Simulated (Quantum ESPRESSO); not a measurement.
Runs of Quantum ESPRESSO 7.5 on VSe2. Symmetry: P-3m1, No. 164, trigonal system. Conventional cell: a = 3.355 Å, b = 3.355 Å, c = 6.134 Å, α = 90.00°, β = 90.00°, γ = 120.00°. Se (site symmetry 3m) is surrounded by 3 V at 2.47 Å. V (site symmetry -3m) is surrounded by 6 Se at 2.47 Å. 

| task | level | potentials or basis | cell | form of the LDA correlation | gap on the mesh (eV) | pressure (GPa) | moment (μB) | largest force (eV/Å) |
| --- | --- | --- | --- | --- | --- | --- | --- | --- |
| single point | PBEsol | GBRV 1.5 PBEsol | as given | - | none | -1.7 | 0.61 | 0.14 |
| band structure | PBEsol | GBRV 1.5 PBEsol | as given | - | none | -1.7 | 0.61 | 0.14 |
| single point | PBEsol | GBRV 1.5 PBEsol | atoms moved at random, drawn with an rms of 0.05 Å | - | none | 0.1 | 0.64 | 1.14 |
| band structure | LDA | GBRV 1.5 LDA | as given | PZ81 | none | (a) | 0.00 | 0.07 |

Alike in all rows: spin collinear, ferromagnetic start; k mesh 9 × 9 × 5; cutoff (eV) 612; smearing fermi-dirac 0.05 eV.

**Question.** Fill in the values left out.

**Answer.** (a) -5.0.

Caveats: this functional lacks dispersion, which binds the layers, so the pressure and a relaxed spacing across them are unreliable (some runs); some levels on the path didn't converge (some runs).

A k mesh can miss the band edges, and the runs leave out spin-orbit coupling on Se.

A gap of «none» marks a metal or a gap under the smearing width.

Wall time of the runs with 3 atoms in the input: PBEsol single point (2 runs), 78 s to 4.5 min each; PBEsol band structure, 3.2 min; LDA band structure, 3.3 min. They ran on 2 MPI ranks of Arm Neoverse V1. Launch command of the longest: `OMP_NUM_THREADS=1 mpirun -n 2 pw.x -nk 2 -in pw.in > pw.out`. The times give a sense of scale, and aren't a controlled comparison. The hosts were shared with other jobs, which can slow a run.
